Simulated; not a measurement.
**Rb2IrF6: relaxation**

The input file (plane waves):

```yaml
crystal:
  lattice:
    - [3.018159, 5.227604, 0.0]
    - [-3.018159, 5.227604, 0.0]
    - [0.0, 0.0, 4.845692]
  atoms:
    - { symbol: Ir, position: [0.0, 0.0, 0.5] }
    - { symbol: Rb, position: [0.6667, 0.6666, 0.20338] }
    - { symbol: Rb, position: [0.3333, 0.3334, 0.79662] }
    - { symbol: F, position: [0.15652, 0.15648, 0.2798] }
    - { symbol: F, position: [0.687, 0.15652, 0.2798] }
    - { symbol: F, position: [0.15648, 0.687, 0.2798] }
    - { symbol: F, position: [0.313, 0.84352, 0.7202] }
    - { symbol: F, position: [0.84352, 0.84348, 0.7202] }
    - { symbol: F, position: [0.84348, 0.313, 0.7202] }
  symmetry: { tolerance: 0.0003 }
kpoints:
  mp_grid: { grid: [5, 5, 6], shift: [0, 0, 0] }
magnetization:
  spin_polarized: false
scf:
  occupations: { method: fermi_dirac }
  lower_state_search: "off"
hamiltonian:
  pseudopotentials: { kind: paw }
  xc: pbe
basis:
  ecutwfc: 420
  fft_grid_basis: typed
relax:
  max_steps: 40
  cell: { p_target: 0.0 }
output:
  forces: true
  stress: true
  eigenvalues: true
  bader: true
  populations: true
  elf: true
  write_potential: true
  volumetric_format: npy
  dos:
    e_range: [-12, 8]
    de: 0.05
    projected: { site_lists: { F: [F], Ir: [Ir], Rb: [Rb] } }
checkpoint:
  read: saved_state
```

Launch command:

```bash
dft run input.yaml --threads 2 --pin off --max-ram 3584MiB --backend cpu --events-out ev --progress --plain --runs-dir out
```

Origin of the cell: a database entry, scaled a little.

The smearing width isn't typed, so it takes its default of 0.1 eV.

The saved state is a converged single point of the same cell.

Steps («new basis» is an SCF on plane waves selected anew at the same cell):

```json
{"step": "1", "ΔF (meV/atom)": "0.0", "max force component (eV/Å)": "0.227", "P (GPa)": "1.93", "volume (Å³)": "152.91", "SCF iterations": "7", "step was": "accepted"}
{"step": "2", "ΔF (meV/atom)": "-0.1", "max force component (eV/Å)": "0.056", "P (GPa)": "-0.18", "volume (Å³)": "159.81", "SCF iterations": "8", "step was": "accepted"}
{"step": "3", "ΔF (meV/atom)": "-1.2", "max force component (eV/Å)": "0.003", "P (GPa)": "-0.02", "volume (Å³)": "157.75", "SCF iterations": "8", "step was": "accepted"}
{"step": "4", "ΔF (meV/atom)": "-3.2", "max force component (eV/Å)": "0.003", "P (GPa)": "0.21", "volume (Å³)": "157.75", "SCF iterations": "9", "step was": "new basis"}
{"step": "5", "ΔF (meV/atom)": "-2.9", "max force component (eV/Å)": "0.005", "P (GPa)": "0.04", "volume (Å³)": "158.89", "SCF iterations": "7", "step was": "accepted"}
{"step": "6", "ΔF (meV/atom)": "-2.8", "max force component (eV/Å)": "0.002", "P (GPa)": "-0.01", "volume (Å³)": "159.31", "SCF iterations": "7", "step was": "accepted"}
{"step": "7", "ΔF (meV/atom)": "-3.4", "max force component (eV/Å)": "0.002", "P (GPa)": "0.01", "volume (Å³)": "159.31", "SCF iterations": "8", "step was": "new basis"}
{"step": "8", "ΔF (meV/atom)": "-3.3", "max force component (eV/Å)": "0.001", "P (GPa)": "0.00", "volume (Å³)": "159.57", "SCF iterations": "7", "step was": "accepted"}
{"step": "9", "ΔF (meV/atom)": "-3.4", "max force component (eV/Å)": "0.001", "P (GPa)": "0.00", "volume (Å³)": "159.57", "SCF iterations": "5", "step was": "new basis"}
```

Before:

Space group P-3m1 (No. 164); the run's cell has a = 6.036 Å, b = 6.036 Å, c = 4.846 Å, α = 90.00°, β = 90.00°, γ = 60.00°. Shortest distances: F–Ir 1.95 Å, F–F 2.69 Å, F–Rb 2.98 Å.

The relaxed structure.

Space group P-3m1 (No. 164); the run's cell has a = 6.093 Å, b = 6.093 Å, c = 4.963 Å, α = 90.00°, β = 90.00°, γ = 60.00°. Shortest distances: F–Ir 1.97 Å, F–F 2.71 Å, F–Rb 3.07 Å.

```
CELL_PARAMETERS angstrom
3.04648 5.27666 0.00000
-3.04648 5.27666 0.00000
0.00000 0.00000 4.96307
ATOMIC_POSITIONS crystal
Ir 0.00000 0.00000 0.50000
Rb 0.66667 0.66667 0.21139
Rb 0.33333 0.33333 0.78861
F 0.15604 0.15604 0.28310
F 0.68791 0.15604 0.28310
F 0.15604 0.68791 0.28310
F 0.31209 0.84396 0.71690
F 0.84396 0.84396 0.71690
F 0.84396 0.31209 0.71690
```

```yaml
Free_energy_lowered_by: 3.4 meV/atom
Volume_change: 4.35 %
Final_pressure: 0.00 GPa
Relaxation_steps_listed: 9
Formation_energy_elements_under_the_same_functional_gases_as_molecules_uncorrected: -2.188 eV/atom
```

Caveats: no moments, though an odd count or open d shells may carry them; no spin-orbit coupling, though heavy elements are present; the relaxation held the start's symmetry, so the end may be a saddle point.

Time: 88 s of wall time on 2 CPU thread(s) of a shared host, from a saved density.
